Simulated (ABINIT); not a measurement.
A run of ABINIT 10.8.3 (patched build) is set up as follows.

Contents of run.abi:

```
# Pseudopotentials
pp_dirpath "./"
pseudos "Ni.GGA_PBE-JTH.xml, Ti.GGA_PBE-JTH.xml"

# Structure
structure "poscar:POSCAR"
natom 2

# Plane-wave basis
ecut 816.341587 eV
pawecutdg 52.0

# k points
kptopt 1
ngkpt 9 9 9
nshiftk 1
shiftk 0.0 0.0 0.0

# Exchange and correlation
ixc 11

# Bands and occupations
nband 20
occopt 3
tsmear 0.00183747

# Spin
nsppol 2
spinat
     0.0000000000     0.0000000000     1.0000000000
     0.0000000000     0.0000000000     1.0000000000

# SCF cycle
nstep 100
tolvrs 1.0e-9

# Output
iomode 3
prtwf 0
prtden 0
prteig 0
prtebands 0
enunit 1
```

File POSCAR:

```
TiNi
1.0
    2.9880661300      0.0000000000      0.0000000000
    0.0000000000      2.9880661300      0.0000000000
    0.0000000000      0.0000000000      2.9880661300
Ni Ti
1 1
Direct
    0.0000000000      0.0000000000      0.0000000000  Ni
    0.5000000000      0.5000000000      0.5000000000  Ti
```

Potentials or basis: JTH PAW PBE v2.0.

Launch:

```console
$ abinit run.abi > log 2>&1
```

Question: Predict the band gap on the k mesh.

Answer: None (metal or under the smearing width).

Question: Predict the net moment.

Answer: 0.00 μB per cell.

Caveat: small starting moments can end in a higher magnetic state in this program.

Run time: a run of the PBE single point behind this (2 atoms in its input) needed 2 min (wall time) on one thread of Arm Neoverse V2. The host was shared, so the time is rough.
